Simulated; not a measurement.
Bi: the effect of functional

The system is Bi.

```
CELL_PARAMETERS angstrom
3.46518 -3.11155 0.00000
3.46518 3.11155 0.00000
-1.25178 0.00000 3.09265
ATOMIC_POSITIONS crystal
Bi 0.75306 0.75306 0.85738
Bi 0.24694 0.24694 0.14262
```

This isn't the form of Bi at room conditions, which is rhombohedral.

The cell isn't the ideal one: volume scaled by 0.98.

Alike in all runs:

* Program: an electronic-structure code
* Task: single point
* Potentials or basis: all-electron LAPW, scalar-relativistic
* Cutoff: 193 eV (chosen from the basis error)
* Basis error allowed: 0.001 eV/atom
* k mesh: 6 × 6 × 9
* Occupations: fermi-dirac, width 0.05 eV
* Spin: no spin polarisation

```tsv
functional	pressure (GPa)	largest force (eV/Å)
LDA	-2.8	0.06
PBEsol	?	?
r2SCAN	0.2	0.12
```

Problem. What does the run with functional PBEsol give?

Solution. Pressure -1.5 GPa; largest force 0.03 eV/Å.

Wall times with 2 atoms in the input: LDA single point, 30 s; PBEsol single point, 35 s; r2SCAN single point, 44 s. They ran on one thread of Intel Xeon at 2.7 GHz. Each time covers all that its run computed. The hosts were shared, and the program was a development build.
